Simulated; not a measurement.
Starting structure, W put at a top As site (InAs, F-43m (No. 216), (1 1 0) face):

```yaml
crystal:
  lattice:
    - [4.30449, 0.00000, 0.00000]
    - [0.00000, 6.08747, 0.00000]
    - [0.00000, 0.00000, 25.45673]
  atoms:
    - { symbol: In, position: [0.50000, 0.50000, 0.33390] }
    - { symbol: As, position: [0.00000, 0.25000, 0.33390] }
    - { symbol: In, position: [0.00000, 0.00000, 0.41845] }
    - { symbol: As, position: [0.50000, 0.75000, 0.41845] }
    - { symbol: In, position: [0.50000, 0.50694, 0.50767] }
    - { symbol: As, position: [0.00000, 0.25896, 0.50275] }
    - { symbol: In, position: [0.00000, 0.93854, 0.56983] }
    - { symbol: As, position: [0.50000, 0.72539, 0.59736] }
    - { symbol: W, position: [0.50000, 0.72539, 0.70814] }
```

Theory: DFT PBEsol, scalar-relativistic, plane waves, PAW. Cutoff 420 eV; k points 7×5×1 on the computed 9-atom cell (Γ-centred); Gaussian smearing, width 0.10 eV; collinear spin from starting moments 0 0 0 0 0 0 0 0 4 μB. The cell repeats along c with a dipole correction in the vacuum.

Atoms 1, 2, 3, 4 (counted from 1) are held. The cell is fixed. Force threshold 0.03 eV/Å.

```tsv
step	E − E_final (eV)	largest force (eV/Å)
1	2.205	1.325
2	1.995	1.027
3	1.898	1.068
4	1.814	0.288
5	1.675	0.701
6	1.378	0.752
7	1.082	0.594
8	0.909	0.407
9	0.772	0.891
10	0.554	0.810
11	0.334	0.507
12	0.248	0.488
13	0.167	0.189
14	0.130	0.725
15	0.066	0.336
16	0.021	0.222
17	0.005	0.123
18	0.003	0.168
19	0.001	0.099
20	0.000	0.007
21	0.000	0.007
```

(1) What is the final structure?

The end is the local minimum or symmetric point that this start leads to. The slab is only 6.5 Å thick, so the energy isn't converged with thickness.

Spin-orbit coupling is left out, which matters for the bands of heavy elements.

Answers

(1)
```
CELL_PARAMETERS angstrom
4.30449 0.00000 0.00000
0.00000 6.08747 0.00000
0.00000 0.00000 25.45673
ATOMIC_POSITIONS crystal
In 0.50000 0.50000 0.33390
As 0.00000 0.25000 0.33390
In 0.00000 0.00000 0.41845
As 0.50000 0.75000 0.41845
In 0.50000 0.49785 0.50360
As 0.00000 0.25079 0.50358
In 0.00000 0.06278 0.59475
As 0.50000 0.59626 0.60867
W 0.50000 0.92748 0.64930
```

Cost: 1 run of about 55 core-minutes, on Arm Neoverse V2 (shared hosts).